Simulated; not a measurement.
A plane-wave DFT run (scalar-relativistic PAW potentials unless the input names others): input and command.

```yaml
crystal:
  lattice:
    - [-3.2478374194, 3.2478374194, 7.7423996038]
    - [3.2478374194, -3.2478374194, 7.7423996038]
    - [3.2478374194, 3.2478374194, -7.7423996038]
  atoms:
    - { symbol: Cs, position: [0.0, 0.0, 0.0] }
    - { symbol: Cs, position: [0.3724957104, 0.8724957104, 0.5] }
    - { symbol: Cs, position: [0.1275042896, 0.6275042896, 0.5] }
    - { symbol: Ga, position: [0.6100909444, 0.302965051, 0.6928741065] }
    - { symbol: Ga, position: [0.697034949, 0.3899090556, 0.3071258935] }
    - { symbol: Ga, position: [0.6100909444, 0.9172168379, 0.3071258935] }
    - { symbol: Ga, position: [0.0827831621, 0.3899090556, 0.6928741065] }
    - { symbol: Ga, position: [0.5, 0.5, 0.0] }
    - { symbol: Ga, position: [0.7752346533, 0.5653340259, 0.7900993726] }
    - { symbol: Ga, position: [0.4346659741, 0.2247653467, 0.2099006274] }
    - { symbol: Ga, position: [0.7752346533, 0.9851352807, 0.2099006274] }
    - { symbol: Ga, position: [0.0148647192, 0.2247653467, 0.7900993726] }
basis:
  ecutwfc: 420
kpoints:
  mp_grid: { grid: [8, 8, 8] }
hamiltonian:
  xc: pbe
scf:
  max_iter: 60
output:
  forces: true
  eigenvalues: true
  stress: true
```

```bash
dft run input.yaml --threads 4 --pin off --max-ram 10240MiB --backend cpu --events-out ev --progress --plain --runs-dir out
```

Problem. What is wrong with this input?

Solution. The program refuses it, because of no occupation method (scf.occupations: {"method": "gaussian", "width": 0.1} → not typed). With the sound run's settings it is accepted.

Abridged log:
```
Error: YAML parse error: `scf.occupations.method` is required: fixed only where the cell keeps a band gap throughout the run, explicit beside scf.occupations.values (under evaluate: without them), else a smearing such as fermi_dirac (scf.occupations.width is optional; its entry in the input reference gives the default)
```